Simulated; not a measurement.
# Cd$_{8}$Se$_{7}$: nudged elastic band, vacancy jump

The calculation used DFT PBEsol, scalar-relativistic, plane waves, PAW. The runs took a 420 eV cutoff, a Γ-centred 4×4×4 mesh and Gaussian smearing (0.05 eV). No spin polarisation.

7 inner image(s), climbing off, force tolerance 0.05 eV/Å, at most 60 iterations, fixed cell.

Time: 32 min on 4 threads of AMD EPYC 9B45 (Zen 5) (shared host), peak memory 8.8 GiB.

Command:
```bash
dft run input.yaml --threads 4 --pin off --max-ram 9216MiB --backend cpu --events-out ev --progress --plain --runs-dir out
```

Input:
```yaml
crystal:
  lattice:
    - [-6.0826191937, 6.0826191937, 0.0]
    - [0.0, 6.0826191937, -6.0826191937]
    - [-6.0826191937, 0.0, -6.0826191937]
  atoms:
    - { symbol: Cd, position: [0.0270370349, -0.009012345, 0.490987655] }
    - { symbol: Cd, position: [0.0005711938, 0.5005711938, 0.4982864185] }
    - { symbol: Cd, position: [0.0005711938, -0.0017135815, 0.0005711938] }
    - { symbol: Cd, position: [0.0005711938, 0.5005711938, 0.0005711938] }
    - { symbol: Cd, position: [0.490987655, -0.009012345, 0.490987655] }
    - { symbol: Cd, position: [0.490987655, 0.5270370349, 0.490987655] }
    - { symbol: Cd, position: [0.490987655, -0.009012345, 0.0270370349] }
    - { symbol: Cd, position: [0.4982864185, 0.5005711938, 0.0005711938] }
    - { symbol: Se, position: [0.376872417, 0.373127583, 0.376872417] }
    - { symbol: Se, position: [0.376872417, 0.876872417, 0.873127583] }
    - { symbol: Se, position: [0.376872417, 0.373127583, 0.873127583] }
    - { symbol: Se, position: [0.873127583, 0.876872417, 0.376872417] }
    - { symbol: Se, position: [0.873127583, 0.373127583, 0.376872417] }
    - { symbol: Se, position: [0.873127583, 0.876872417, 0.873127583] }
    - { symbol: Se, position: [0.875, 0.375, 0.875] }
basis:
  ecutwfc: 420
kpoints:
  mp_grid: { grid: [4, 4, 4] }
hamiltonian:
  xc: pbesol
scf:
  occupations: { method: gaussian, width: 0.05 }
output:
  forces: true
neb:
  images: 7
  f_tol: 0.05
  max_iterations: 60
  order_check: false
  final_atoms:
    - { symbol: Cd, position: [0.0005711949, 0.0005711949, 0.4982864154] }
    - { symbol: Cd, position: [0.0270370459, 0.4909876514, 0.4909876514] }
    - { symbol: Cd, position: [0.0005711949, 0.0005711949, 0.0005711949] }
    - { symbol: Cd, position: [0.0005711949, 0.4982864154, 0.0005711949] }
    - { symbol: Cd, position: [0.4909876514, 0.0270370459, 0.4909876514] }
    - { symbol: Cd, position: [0.4909876514, 0.4909876514, 0.4909876514] }
    - { symbol: Cd, position: [0.4982864154, 0.0005711949, 0.0005711949] }
    - { symbol: Cd, position: [0.4909876514, 0.4909876514, 0.0270370459] }
    - { symbol: Se, position: [0.3768724214, 0.8731275786, 0.3768724214] }
    - { symbol: Se, position: [0.3768724214, 0.8731275786, 0.8731275786] }
    - { symbol: Se, position: [0.3768724214, 0.3768724214, 0.8731275786] }
    - { symbol: Se, position: [0.8731275786, 0.8731275786, 0.3768724214] }
    - { symbol: Se, position: [0.8731275786, 0.3768724214, 0.3768724214] }
    - { symbol: Se, position: [0.875, 0.875, 0.875] }
    - { symbol: Se, position: [0.8731275786, 0.3768724214, 0.8731275786] }
  climbing: false
```

Output (its end):
```
...
End of that report.
this run last wrote the band of iteration 13 to <dir>
Error: SIGTERM received: cancelled by the caller after 3 completed SCF iterations
```

The run was cut off at its time limit.

Last band, not converged:

```
image s (Å)  ΔE (eV)
    0   0.000    0.000
    1   1.286   -0.184
    2   2.571   -0.121
    3   3.853    0.323
    4   5.134    0.538
    5   6.399    0.540
    6   7.664    0.137
    7   8.888   -0.146
    8  10.084    0.000
```

Highest image over the start 0.540 eV, over the end 0.540 eV. The order of the saddle wasn't checked, and a path that keeps a symmetry can read too high. Without a climbing image the barrier can read too low.

By iteration:

```tsv
iteration	largest band force component (eV/Å)	highest image (eV)
1	152.700	35.719
2	42.638	11.790
3	26.821	6.885
4	11.551	3.014
5	6.401	1.793
6	2.824	1.177
7	1.266	0.900
8	0.856	0.747
9	0.470	0.669
10	0.169	0.648
11	0.131	0.646
12	0.139	0.659
13	0.206	0.540
```

Images of the last band (Å, true forces in eV/Å):

```xyz
15
Lattice="-6.083 6.083 0.000 0.000 6.083 -6.083 -6.083 0.000 -6.083" Properties=species:S:1:pos:R:3:forces:R:3 pbc="T T T" image=0 dE_eV=0.0000
Cd   -3.151    0.110   -2.932    0.000    0.000    0.000
Cd   -3.034    3.048   -6.076    0.000    0.000    0.000
Cd   -0.007   -0.007    0.007    0.000    0.000    0.000
Cd   -0.007    3.048   -3.048    0.000    0.000    0.000
Cd   -5.973    2.932   -2.932    0.000    0.000    0.000
Cd   -5.973    6.192   -6.192    0.000    0.000    0.000
Cd   -3.151    2.932   -0.110    0.000    0.000    0.000
Cd   -3.034    6.076   -3.048    0.000    0.000    0.000
Se   -4.585    4.562   -4.562   -0.001    0.000    0.000
Se   -7.603    7.626  -10.645    0.000    0.001    0.000
Se   -7.603    4.562   -7.580    0.000    0.000    0.001
Se   -7.603   10.645   -7.626    0.000    0.000   -0.001
Se   -7.603    7.580   -4.562    0.000   -0.001    0.000
Se  -10.622   10.645  -10.645    0.001    0.000    0.000
Se  -10.645    7.603   -7.603    0.000    0.000    0.000
15
Lattice="-6.083 6.083 0.000 0.000 6.083 -6.083 -6.083 0.000 -6.083" Properties=species:S:1:pos:R:3:forces:R:3 pbc="T T T" image=1 dE_eV=-0.1842
Cd   -3.263    0.553   -2.684    0.046   -0.062    0.021
Cd   -2.975    3.052   -6.225   -0.021    0.014    0.008
Cd    0.063   -0.093    0.092    0.043    0.007   -0.007
Cd    0.220    3.175   -3.176   -0.009    0.004   -0.004
Cd   -6.034    3.073   -3.073   -0.049    0.042   -0.042
Cd   -6.523    5.711   -5.711   -0.022    0.006   -0.006
Cd   -3.262    2.684   -0.552    0.045   -0.021    0.062
Cd   -2.975    6.225   -3.052   -0.021   -0.008   -0.014
Se   -4.471    4.580   -4.580    0.026   -0.014    0.014
Se   -7.569    7.678  -10.736   -0.054    0.015   -0.076
Se   -7.612    4.516   -7.719    0.010   -0.030    0.015
Se   -7.569   10.736   -7.678   -0.054    0.076   -0.015
Se   -7.612    7.719   -4.516    0.010   -0.015    0.030
Se  -10.341   10.708  -10.708    0.056   -0.005    0.005
Se  -10.670    7.617   -7.617   -0.007   -0.008    0.008
15
Lattice="-6.083 6.083 0.000 0.000 6.083 -6.083 -6.083 0.000 -6.083" Properties=species:S:1:pos:R:3:forces:R:3 pbc="T T T" image=2 dE_eV=-0.1210
Cd   -3.195    0.193   -2.960   -0.052    0.063   -0.041
Cd   -2.999    3.241   -6.346    0.016   -0.047   -0.010
Cd   -0.090    0.057   -0.057   -0.055   -0.010    0.011
Cd   -0.012    3.093   -3.092    0.057   -0.019    0.019
Cd   -5.311    2.741   -2.741    0.024    0.032   -0.031
Cd   -6.552    5.731   -5.731    0.013    0.011   -0.011
Cd   -3.196    2.960   -0.193   -0.052    0.041   -0.063
Cd   -2.999    6.346   -3.241    0.016    0.010    0.046
Se   -4.469    4.664   -4.664   -0.089   -0.200    0.200
Se   -7.479    7.868  -10.714    0.011   -0.014   -0.001
Se   -7.748    4.602   -7.737    0.047    0.064   -0.018
Se   -7.479   10.714   -7.867    0.011    0.001    0.014
Se   -7.748    7.737   -4.602    0.047    0.018   -0.064
Se  -10.666   10.705  -10.705    0.014    0.023   -0.023
Se  -10.652    7.664   -7.664   -0.009    0.027   -0.027
15
Lattice="-6.083 6.083 0.000 0.000 6.083 -6.083 -6.083 0.000 -6.083" Properties=species:S:1:pos:R:3:forces:R:3 pbc="T T T" image=3 dE_eV=0.3226
Cd   -3.238    0.151   -2.879   -0.042   -0.020    0.006
Cd   -2.982    3.253   -6.350   -0.020    0.016   -0.015
Cd   -0.066    0.079   -0.079   -0.053   -0.070    0.070
Cd   -0.034    3.097   -3.097    0.062   -0.051    0.051
Cd   -5.512    2.448   -2.448    0.078    0.029   -0.029
Cd   -6.676    5.719   -5.719    0.092    0.028   -0.029
Cd   -3.238    2.878   -0.152   -0.042   -0.006    0.020
Cd   -2.982    6.350   -3.253   -0.020    0.015   -0.016
Se   -4.147    5.456   -5.456   -0.056    0.013   -0.013
Se   -7.369    7.917  -10.682    0.028   -0.053    0.026
Se   -7.839    4.547   -7.746   -0.028    0.034   -0.003
Se   -7.369   10.681   -7.917    0.028   -0.026    0.053
Se   -7.839    7.746   -4.547   -0.028    0.003   -0.034
Se  -10.669   10.693  -10.693   -0.007    0.011   -0.011
Se  -10.634    7.676   -7.676    0.008    0.077   -0.077
15
Lattice="-6.083 6.083 0.000 0.000 6.083 -6.083 -6.083 0.000 -6.083" Properties=species:S:1:pos:R:3:forces:R:3 pbc="T T T" image=4 dE_eV=0.5381
Cd   -3.272   -0.066   -2.700    0.001    0.062   -0.038
Cd   -2.919    3.200   -6.466   -0.038    0.049    0.052
Cd   -0.034   -0.022    0.022    0.022    0.017   -0.017
Cd   -0.238    3.081   -3.081    0.010    0.006   -0.006
Cd   -5.115    2.617   -2.617   -0.092   -0.148    0.148
Cd   -6.675    6.083   -6.083   -0.102   -0.006    0.006
Cd   -3.272    2.700    0.067    0.001    0.037   -0.062
Cd   -2.920    6.465   -3.201   -0.037   -0.051   -0.049
Se   -4.092    6.063   -6.063   -0.018   -0.195    0.196
Se   -7.261    7.874  -10.610    0.061    0.044   -0.051
Se   -8.054    4.497   -7.694    0.095    0.104   -0.021
Se   -7.261   10.610   -7.874    0.061    0.051   -0.044
Se   -8.054    7.694   -4.497    0.095    0.021   -0.104
Se  -10.695   10.585  -10.584   -0.043    0.015   -0.016
Se  -10.732    7.693   -7.693   -0.015   -0.006    0.006
15
Lattice="-6.083 6.083 0.000 0.000 6.083 -6.083 -6.083 0.000 -6.083" Properties=species:S:1:pos:R:3:forces:R:3 pbc="T T T" image=5 dE_eV=0.5403
Cd   -3.151   -0.198   -2.748    0.076   -0.094   -0.184
Cd   -3.055    3.173   -6.227   -0.033   -0.005    0.052
Cd   -0.058   -0.009    0.010   -0.033    0.021   -0.021
Cd   -0.168    3.084   -3.083   -0.027   -0.049    0.049
Cd   -5.106    3.312   -3.312   -0.061    0.274   -0.274
Cd   -6.693    6.177   -6.177    0.063   -0.027    0.027
Cd   -3.151    2.748    0.198    0.077    0.184    0.094
Cd   -3.056    6.227   -3.174   -0.033   -0.052    0.005
Se   -4.141    6.433   -6.433   -0.194    0.029   -0.029
Se   -7.320    7.710  -10.474    0.018   -0.066    0.134
Se   -7.973    4.430   -7.624    0.025   -0.042    0.010
Se   -7.320   10.475   -7.710    0.018   -0.134    0.066
Se   -7.973    7.624   -4.430    0.025   -0.010    0.042
Se  -10.691   10.603  -10.602    0.039    0.009   -0.009
Se  -10.740    7.666   -7.666    0.039   -0.039    0.039
15
Lattice="-6.083 6.083 0.000 0.000 6.083 -6.083 -6.083 0.000 -6.083" Properties=species:S:1:pos:R:3:forces:R:3 pbc="T T T" image=6 dE_eV=0.1375
Cd   -3.045   -0.277   -2.825    0.027   -0.075   -0.049
Cd   -3.096    3.088   -6.111   -0.012   -0.021    0.094
Cd   -0.091   -0.020    0.020   -0.044    0.019   -0.019
Cd   -0.134    3.064   -3.064    0.041   -0.026    0.026
Cd   -5.155    3.295   -3.295   -0.021    0.027   -0.027
Cd   -6.559    6.219   -6.219   -0.026   -0.006    0.006
Cd   -3.045    2.825    0.277    0.027    0.049    0.075
Cd   -3.096    6.110   -3.088   -0.013   -0.094    0.021
Se   -4.466    7.251   -7.251   -0.110    0.397   -0.397
Se   -7.373    7.637  -10.413   -0.092   -0.104    0.054
Se   -7.862    4.426   -7.569    0.115    0.010    0.054
Se   -7.373   10.414   -7.637   -0.092   -0.054    0.104
Se   -7.862    7.569   -4.426    0.114   -0.053   -0.010
Se  -10.697   10.604  -10.604    0.062   -0.015    0.015
Se  -10.741    7.630   -7.630    0.023   -0.054    0.054
15
Lattice="-6.083 6.083 0.000 0.000 6.083 -6.083 -6.083 0.000 -6.083" Properties=species:S:1:pos:R:3:forces:R:3 pbc="T T T" image=7 dE_eV=-0.1456
Cd   -2.974   -0.196   -2.951   -0.007   -0.002   -0.009
Cd   -3.253    3.270   -5.694   -0.045    0.014    0.057
Cd   -0.023    0.044   -0.044    0.034    0.001   -0.001
Cd    0.131    2.970   -2.970   -0.037   -0.014    0.014
Cd   -5.714    3.177   -3.177    0.081    0.034   -0.034
Cd   -6.558    6.492   -6.492   -0.015   -0.042    0.042
Cd   -2.974    2.951    0.196   -0.007    0.009    0.002
Cd   -3.253    5.694   -3.270   -0.045   -0.057   -0.014
Se   -4.457    7.559   -7.559   -0.031    0.065   -0.065
Se   -7.514    7.534  -10.473   -0.065   -0.039    0.018
Se   -7.672    4.442   -7.617    0.056    0.045   -0.010
Se   -7.514   10.473   -7.534   -0.065   -0.018    0.040
Se   -7.672    7.617   -4.442    0.056    0.010   -0.045
Se  -10.654   10.631  -10.631    0.008    0.006   -0.006
Se  -10.494    7.556   -7.556    0.082   -0.013    0.013
15
Lattice="-6.083 6.083 0.000 0.000 6.083 -6.083 -6.083 0.000 -6.083" Properties=species:S:1:pos:R:3:forces:R:3 pbc="T T T" image=8 dE_eV=0.0000
Cd   -3.034    0.007   -3.034    0.000    0.000    0.000
Cd   -3.151    3.151   -5.973    0.000    0.000    0.000
Cd   -0.007    0.007   -0.007    0.000    0.000    0.000
Cd   -0.007    3.034   -3.034    0.000    0.000    0.000
Cd   -5.973    3.151   -3.151    0.000    0.000    0.000
Cd   -5.973    5.973   -5.973    0.000    0.000    0.000
Cd   -3.034    3.034   -0.007    0.000    0.000    0.000
Cd   -3.151    5.973   -3.151    0.000    0.000    0.000
Se   -4.585    7.603   -7.603   -0.001    0.000    0.000
Se   -7.603    7.603  -10.622    0.000    0.000    0.001
Se   -7.603    4.585   -7.603    0.000    0.001    0.000
Se   -7.603   10.622   -7.603    0.000   -0.001    0.000
Se   -7.603    7.603   -4.585    0.000    0.000   -0.001
Se  -10.645   10.645  -10.645    0.000    0.000    0.000
Se  -10.622    7.603   -7.603    0.001    0.000    0.000
```